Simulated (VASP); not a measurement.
## MoSe2: relaxation of cell and atoms with PBE+D3(BJ)

Slab: MoSe2, a slab with vacuum.

```
CELL_PARAMETERS angstrom
3.28423 0.00000 0.00000
-1.64212 2.84423 0.00000
0.00000 0.00000 21.22500
ATOMIC_POSITIONS crystal
Se 0.33333 0.66667 0.42103
Se 0.33333 0.66667 0.57897
Mo 0.66667 0.33333 0.50000
```

```yaml
Program: VASP 6.6.1
Task: relaxation of cell and atoms
Functional: PBE
Dispersion: D3(BJ)
Potentials_or_basis: VASP PAW PBE potentials, release 64 (Se, Mo_sv)
Cutoff: 600 eV
k_mesh: 12 × 12 × 1
Occupations: gaussian, width 0.03 eV
Spin: no spin polarisation
Further_INCAR_settings: ALGO = Normal; EDIFF = 1e-07; IBRION = 2; EDIFFG = -0.005; NSW = 90; ISIF = 3
```

| Quantity | Value |
| --- | --- |
| Relaxed volume | 66.05 Å³/atom |
| Relaxed cell | a = 3.283 Å, b = 3.283 Å, c = 21.225 Å, α = 90.00°, β = 90.00°, γ = 120.00° |
| Space group after relaxing (to 0.05 Å) | P-6m2 (No. 187) |
| Energy gained by relaxing | 0.0 meV/atom |
| Ionic steps | 7 |
| Band gap on the k mesh | 1.55 eV, direct |
| Dispersion energy per atom | -0.347 eV |

Final structure:
```
CELL_PARAMETERS angstrom
3.28336 0.00000 0.00000
-1.64168 2.84348 0.00000
0.00000 0.00000 21.22500
ATOMIC_POSITIONS crystal
Se 0.33333 0.66667 0.42100
Se 0.33333 0.66667 0.57900
Mo 0.66667 0.33333 0.50000
```

Levels at points of the mesh, in eV from the valence-band top:
| k point | band 9 | band 10 | band 11 | band 12 | band 13 | band 14 | band 15 | band 16 | band 17 |
| --- | --- | --- | --- | --- | --- | --- | --- | --- | --- |
| (0.00, 0.00, 0.00) | -2.10 | -1.94 | -1.10 | -1.10 | -0.36 | 2.92 | 2.92 | 3.15 | 3.15 |
| (0.50, 0.00, 0.00) | -3.85 | -2.75 | -1.96 | -0.73 | -0.60 | 1.97 | 2.36 | 3.55 | 4.06 |

It took 99 s on 4 MPI ranks on Intel(R) Xeon(R) Platinum 8488C (Sapphire Rapids), on a shared host, peak memory 0.45 GiB a rank.

A hybrid or GW would open this gap; PBE tends to underestimate it.
